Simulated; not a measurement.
A 5-atom cell of CsGeBr3 (Pm-3m) from a materials database, relaxed with r2SCAN. The symmetry is Pm-3m (No. 221, cubic); conventional cell a = 5.557 Å, 34.32 Å³ an atom. Cs is surrounded by 12 Br at 3.93 Å; Ge is surrounded by 6 Br at 2.78 Å; Br is surrounded by 2 Ge at 2.78 Å and 4 Cs at 3.93 Å.

```yaml
crystal:
  lattice:
    - [5.55693, 0.00000, 0.00000]
    - [0.00000, 5.55693, 0.00000]
    - [0.00000, 0.00000, 5.55693]
  atoms:
    - { symbol: Cs, position: [0.00000, 0.00000, 0.00000] }
    - { symbol: Ge, position: [0.50000, 0.50000, 0.50000] }
    - { symbol: Br, position: [0.50000, 0.50000, 0.00000] }
    - { symbol: Br, position: [0.50000, 0.00000, 0.50000] }
    - { symbol: Br, position: [0.00000, 0.50000, 0.50000] }
```

3 runs of the program on this cell differ in the functional (and in the settings that go with it). Levels are in eV from each run's valence top; v1 is the last filled band, c1 the first empty one.

Run A, mean stress +0.3 GPa (compression positive):
```tsv
point	v2	v1	c1	c2
Γ	-2.76	-2.76	3.80	4.49
X	-2.98	-1.99	2.08	5.43
M	-2.37	-0.98	1.64	1.64
R	-2.36	0.00	1.10	1.10
```

Run B, mean stress -0.2 GPa (compression positive):
```tsv
point	v2	v1	c1	c2
Γ	-2.51	-2.51	3.59	4.12
X	-2.71	-1.88	1.65	5.12
M	-2.12	-0.93	1.25	1.25
R	-2.10	0.00	0.75	0.75
```

Run C, mean stress -2.4 GPa (compression positive):
```tsv
point	v2	v1	c1	c2
Γ	-2.13	-2.13	2.87	3.70
X	-2.34	-1.67	1.55	4.53
M	-1.74	-0.83	1.14	1.14
R	-1.72	0.00	0.59	0.59
```

Task: Match the runs to LDA, r2SCAN, HSE06.

Result: A is HSE06, B is r2SCAN, C is LDA. In order of the gap: LDA 0.59, r2SCAN 0.75, HSE06 1.10 eV.

No spin polarisation and no zero-point or thermal motion.

The runs are scalar-relativistic, without spin-orbit coupling.

The stress of a hybrid is loosely converged in these runs.

The meshes of the hybrids are coarse, so their gaps aren't converged to the digits shown.

Time and hardware: 6 timed runs behind this (inputs of 5 atoms) took 2.4 to 63 s of wall time each (median 4.9 s), on 4 threads of Arm Neoverse V1. For example: LDA single point, 2.4 s; r2SCAN single point, 5.6 s; r2SCAN relaxation, 9.4 s; HSE06 single point, 63 s. Launch command: `dft run input.yaml --threads 4 --pin off --max-ram 5529MiB --backend cpu --events-out ev --progress --plain --runs-dir out`. The times give a sense of scale, and aren't a controlled comparison. The hosts were shared, and the program was a development build.
